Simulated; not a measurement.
A plane-wave DFT run (scalar-relativistic PAW potentials unless the input names others): input and command.

```yaml
crystal:
  lattice:
    - [3.1708902994, 0.0, 0.0]
    - [0.0, 3.1708902994, 0.0]
    - [0.0, 0.0, 3.1708902994]
  ATOMS:
    - { symbol: Zn, position: [0.5, 0.5, 0.5] }
    - { symbol: Ag, position: [0.0, 0.0, 0.0] }
basis:
  ecutwfc: 500
kpoints:
  mp_grid: { grid: [14, 14, 14] }
hamiltonian:
  xc: r2scan
scf:
  occupations: { method: gaussian, width: 0.1 }
  max_iter: 50
output:
  forces: true
  eigenvalues: true
  stress: true
```

```bash
dft run input.yaml --threads 1 --pin off --max-ram 2560MiB --backend cpu --events-out ev --progress --plain --runs-dir out
```

Q: Will this input run?

A: The program refuses it, because of a misspelt key (the key crystal.atoms typed as ATOMS). With the key spelt rightly it is accepted.

Abridged log:
```
Error: YAML parse error: error: line 6 column 3: unknown field `ATOMS`, expected one of checkpoint, saddle_side, structure_sha256, lattice, periodic, space_group, setting, atoms, reduce_to_primitive, conventional_axes, supercell, defects, symmetry, host
 --> <input>:6:3
  |
4 |     - [0.0, 3.1708902994, 0.0]
5 |     - [0.0, 0.0, 3.1708902994]
6 |   ATOMS:
  |   ^ unknown field `ATOMS`, expected one of checkpoint, saddle_side, structure_sha256, lattice, periodic, space_group, setting, atoms, reduce_to_primitive, conventional_axes, supercell, defects, symmetry, host
7 |     - { symbol: Zn, position: [0.5, 0.5, 0.5] }
8 |     - { symbol: Ag, position: [0.0, 0.0, 0.0] }
  |
```